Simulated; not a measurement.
# InRh: the effect of functional

InRh:

```xyz
2
Lattice="3.1528 0.0000 0.0000 0.0000 3.1528 0.0000 0.0000 0.0000 3.1528" Properties=species:S:1:pos:R:3 pbc="T T T"
In    1.5764    1.5764    1.5764
Rh    0.0000    0.0000    0.0000
```

The cell isn't the ideal one: volume scaled by 0.96.

Alike in all runs:

| Item | Value |
| --- | --- |
| Program | unnamed code |
| Task | single point |
| Potentials or basis | all-electron LAPW, scalar-relativistic |
| Cutoff | 271 eV (chosen from the basis error) |
| Basis error allowed | 0.001 eV/atom |
| k mesh | 8 × 8 × 8 |
| Occupations | fermi-dirac, width 0.05 eV |
| Spin | no spin polarisation |

| functional | pressure (GPa) |
| --- | --- |
| LDA | 1.4 |
| PBEsol | 6.5 |
| r2SCAN | ? |

Problem. What does the run with functional r2SCAN give?

Solution. Pressure 9.4 GPa.

Runs at the PBE level aren't shown here.

Timing: 3 timed runs behind this (inputs of 2 atoms) needed 11 to 18 s of wall time each, on one thread of Intel Xeon at 2.7 GHz. The hosts were shared, so the times are rough. The program was a development build.
